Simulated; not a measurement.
All numbers below come from an electronic-structure code, DFT PBE, scalar-relativistic, plane waves, PAW. Settings: cutoff 420 eV, Γ-centred meshes spaced at most about 0.3 Å⁻¹, and about 0.25 Å⁻¹ or finer for metals (2π included), Gaussian smearing. No spin polarisation.

All energies are static (0 K, no zero-point motion).

Compare these two cells of GaAg2, each relaxed at this level.

A.

```yaml
crystal:
  lattice:
    - [0.00000, 3.09807, 3.09807]
    - [3.09807, 0.00000, 3.09807]
    - [3.09807, 3.09807, 0.00000]
  atoms:
    - { symbol: Ga, position: [0.00000, 0.00000, 0.00000] }
    - { symbol: Ag, position: [0.25000, 0.25000, 0.25000] }
    - { symbol: Ag, position: [0.75000, 0.75000, 0.75000] }
```

B.

```yaml
crystal:
  lattice:
    - [4.77298, 0.00000, 0.00000]
    - [-2.38649, 4.13352, 0.00000]
    - [0.00000, 0.00000, 2.79586]
  atoms:
    - { symbol: Ga, position: [0.00000, 0.00000, 0.00000] }
    - { symbol: Ag, position: [0.33333, 0.66667, 0.50000] }
    - { symbol: Ag, position: [0.66667, 0.33333, 0.50000] }
```

Task: Which would you expect to be lower, and how large is the difference?

Result: B is lower, by 6 meV/atom. A has the fluorite type, space group Fm-3m (No. 225), 19.8 Å³/atom and no gap on its mesh; B has space group P6/mmm (No. 191), 18.4 Å³/atom and no gap. Counting all near atoms (those within 1.25 times the shortest distance at each site; a plus sign parts nearer from farther groups), A has Ga 8, Ag 4+6 and B has Ga 2+12, Ag 5+6. The denser one is the lower, and pressure would at first widen the difference. Even the lower one lies +0.10 eV/atom against the reference forms of the elements (uncorrected), so neither is stable at this level. In A, around Ga lie 8 Ag at 2.68 Å; around Ag lie 4 Ga at 2.68 Å and 6 Ag at 3.10 Å. In B, Ga is surrounded by 2 Ga at 2.80 Å and 12 Ag at 3.09 Å; around Ag lie 5 Ag at 2.76–2.80 Å and 6 Ga at 3.09 Å. Both come from invented guesses. The lowest form computed isn't among them: it has space group P-62m (No. 189), 17.4 Å³/atom, is reached from a Materials Project cell and lies 145 meV/atom below the best shown.

For metals, differences of a few meV/atom aren't resolved. Cells relaxed within their symmetry can be saddle points. Some types were kept out of the candidates beforehand, so the set may lack a known form.
